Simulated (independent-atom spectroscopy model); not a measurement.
**Photoelectron survey of Y₃Ge₅**

Material: Y₃Ge₅, density 6.076 g/cm³ (from a DFT-relaxed cell). Simulated survey. Each area is atoms × Dirac-Hartree-Slater cross section × dipole angular factor (unpolarised light) × TPP-2M mean free path, with flat transmission and tabulated elemental binding energies, so there are no chemical shifts. The TPP-2M gap parameter is set to 0, which shortens the paths if the solid is an insulator. Listed are full shells bound by more than 14 eV, with kinetic energy above 150 eV and area above 1 % of the strongest (a doublet is listed only if both partners pass the cuts on binding and kinetic energy, and then whole if its stronger partner passes 1 %); Auger lines and the 2s levels of N, O and F are left out, and shallow levels are bands in real solids.

Conditions: photon energy 1486.7 eV, 90° between source and analyser.

```csv
binding energy (eV),assignment,relative intensity
23.1,Y 4p3/2,5.4
24.4,Y 4p1/2,2.8
29.2,Ge 3d5/2,11.1
29.8,Ge 3d3/2,7.7
43.8,Y 4s,3.1
120.8,Ge 3p3/2,33.6
124.9,Ge 3p1/2,17.3
155.8,Y 3d5/2,26.8
157.7,Y 3d3/2,18.5
180.1,Ge 3s,18.0
298.8,Y 3p3/2,36.3
310.6,Y 3p1/2,18.5
392.0,Y 3s,15.3
1217.0,Ge 2p3/2,100.0
1248.1,Ge 2p1/2,47.5
```

Question: How do the shares of the listed intensity compare with the atomic fractions?

Answer: Ge: 65.0 % of the intensity, 62.5 % of the atoms; Y: 35.0 % of the intensity, 37.5 % of the atoms. Subshell cross sections and mean free paths differ from peak to peak.
